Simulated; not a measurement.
**YSi2Ir2 at several levels of theory**

One geometry, relaxed with PBE, and single points on it; plane waves with PAW potentials, scalar-relativistic unless the row names spin-orbit coupling. No spin polarisation. Meshes are on the primitive cell of 5 atoms. Gaps are the least over mesh and band path; pressure is positive in compression. Smearing is Gaussian, 0.10 eV.

```cif
data_structure
_symmetry_space_group_name_H-M 'P 1'
_symmetry_Int_Tables_number 1
_cell_length_a 5.7664
_cell_length_b 5.7664
_cell_length_c 5.7664
_cell_angle_alpha 138.582
_cell_angle_beta 138.582
_cell_angle_gamma 60.013
_cell_volume 83.05
loop_
_atom_site_label
_atom_site_type_symbol
_atom_site_fract_x
_atom_site_fract_y
_atom_site_fract_z
_atom_site_occupancy
Y1 Y 0.00000 0.00000 0.00000 1
Si1 Si 0.37858 0.37858 0.00000 1
Si2 Si 0.62142 0.62142 0.00000 1
Ir1 Ir 0.75000 0.25000 0.50000 1
Ir2 Ir 0.25000 0.75000 0.50000 1
```

```json
{"level": "PBE", "cutoff (eV)": "420", "k mesh": "12×12×12", "gap (eV)": "0", "pressure (GPa)": "0.0", "rough cost with bands (core-min)": "2.4"}
{"level": "r2SCAN", "cutoff (eV)": "500", "k mesh": "12×12×12", "gap (eV)": "0", "pressure (GPa)": "-2.9", "rough cost with bands (core-min)": "4"}
{"level": "PBE with spin-orbit coupling", "cutoff (eV)": "420", "k mesh": "12×12×12", "gap (eV)": "0", "pressure (GPa)": "-0.1", "rough cost with bands (core-min)": "6"}
{"level": "LDA", "cutoff (eV)": "420", "k mesh": "12×12×12", "gap (eV)": "0", "pressure (GPa)": "-9.0", "rough cost with bands (core-min)": "2.4"}
```

Spin-orbit coupling is left out except in a row that names it, which matters for the bands of heavy elements.

Hardware used for the timed runs behind this: one thread of Arm Neoverse V1. The hosts were shared, and the program was a development build.
